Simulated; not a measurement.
LiO: the effect of exact exchange

The system is LiO.

```xyz
2
Lattice="2.5381 0.0000 0.0000 0.0000 2.5381 0.0000 0.0000 0.0000 2.5381" Properties=species:S:1:pos:R:3 pbc="T T T"
O     0.0000    0.0000    0.0000
Li    1.2691    1.2691    1.2691
```

The cell comes from a database or a generator and needn't be the stable form of this composition.

Alike in all runs:

- Program: an electronic-structure code
- Task: single point
- Functional: HSE(alpha, omega)
- Potentials or basis: all-electron PAW datasets made for the crystal
- Cutoff: 340 eV (chosen from the basis error)
- k mesh: 5 × 5 × 5
- Occupations: fermi-dirac, width 0.05 eV
- Spin: no spin polarisation

```csv
exact exchange,pressure (GPa)
0.05,?
0.1,-7.6
0.15,-8.5
0.2,-9.3
0.25,-10.2
0.3,-11.1
0.4,-12.9
0.5,-14.6
```

**Question.** What does the run with exact exchange 0.05 give?

**Answer.** Pressure -6.7 GPa.

Worked out: A straight line through the other rows of the pressure, of slope -17.6 GPa per unit of exact exchange, extrapolates to -6.7 GPa, against the run's -6.7.

Caveats: all runs use coarse meshes; the k mesh is thin for a metal, which can move the energy by tens of meV per atom; an odd number of electrons without spin polarisation forces a metal; a magnetic or distorted state may lie lower.

Run times: 8 timed runs behind this (HSE(alpha single point; inputs of 2 atoms) took 12 to 15 s of wall time each (median 13 s), on one thread of Arm Neoverse V1. Launch command: `dft run input.yaml --threads 1 --pin off --max-ram 3072MiB --backend cpu --events-out ev --progress --plain --runs-dir out`. The hosts were shared, and the program was a development build.
